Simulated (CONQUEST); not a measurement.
**Zr3O: single point with PBEsol**

Zr3O:

```
Zr O
1.0
     5.18500    0.00000    0.00000
     0.00000    5.61720    0.00000
     0.00000    0.00000    9.72928
Zr O
12 4
Direct
  0.51377 0.16844 0.50210
  0.51377 0.66844 0.00210
  0.99814 0.33343 0.66914
  0.99814 0.83343 0.16914
  0.49541 0.16379 0.16162
  0.49541 0.66379 0.66162
  0.99745 0.33149 0.00258
  0.99745 0.83149 0.50258
  0.50229 0.17055 0.83411
  0.50229 0.67055 0.33411
  0.00673 0.33155 0.33313
  0.00673 0.83155 0.83313
  0.74058 0.00044 0.67082
  0.74058 0.50044 0.17082
  0.25210 0.00029 0.33088
  0.25210 0.50029 0.83088
```

The cell isn't the ideal one: atoms moved at random, drawn with an rms of 0.05 Å.

```json
{
  "Program": "CONQUEST 1.3",
  "Task": "single point",
  "Functional": "PBEsol",
  "Potentials or basis": "PseudoDojo NC PBEsol, DZP, grid cutoff 150 Ha",
  "k mesh": "5 × 5 × 3",
  "Occupations": "fermi-dirac, width 0.05 eV",
  "Spin": "no spin polarisation",
  "Solver": "diagonalisation",
  "SCF tolerance": "1e-06"
}
```

```json
{
  "Pressure": "-1.0 GPa",
  "Largest force": "1.073 eV/Å",
  "Band gap on the k mesh": "none (metal or under the smearing width)",
  "Mulliken charges": "Zr +0.29, +0.30, +0.27, +0.32, +0.31; O -0.90, -0.89 e"
}
```

Forces in eV/Å, atoms in the order of the input:
```
Zr  -0.737 -0.593 -0.505
Zr  -0.737 -0.593 -0.505
Zr   0.084 -0.319  0.348
Zr   0.084 -0.319  0.348
Zr   0.240  0.439  0.845
Zr   0.240  0.439  0.845
Zr   0.284  0.635 -0.175
Zr   0.284  0.635 -0.175
Zr  -0.186  0.183 -0.444
Zr  -0.186  0.183 -0.444
Zr  -0.294 -0.115 -0.370
Zr  -0.294 -0.115 -0.370
O    0.574 -0.202 -0.120
O    0.574 -0.202 -0.120
O    0.023 -0.022  0.422
O    0.023 -0.022  0.422
```

Stress tensor (GPa, compression positive):
```
-0.50 -0.36 -0.19
-0.36 -1.16 -0.57
-0.19 -0.57 -1.34
```

Levels at points of the mesh, in eV from the Fermi level:
```
           k point  band 82  band 83  band 84  band 85  band 86  band 87
(0.00, 0.00, 0.00)    -0.43     0.14     0.62     0.62     0.65     0.76
```

Run time: 6.5 min on 1 thread of Intel(R) Xeon(R) 6975P-C (Granite Rapids), with other jobs on the host, peak memory 4.6 GiB.

Caveat: Mulliken charges move with the basis; the box holds several primitive cells, so bands are folded and the points are those of the box's own zone; the cell's inner coordinates are idealised or old, which leaves forces on the atoms; the basis of atomic orbitals isn't converged, which shifts pressures, moduli and gaps.
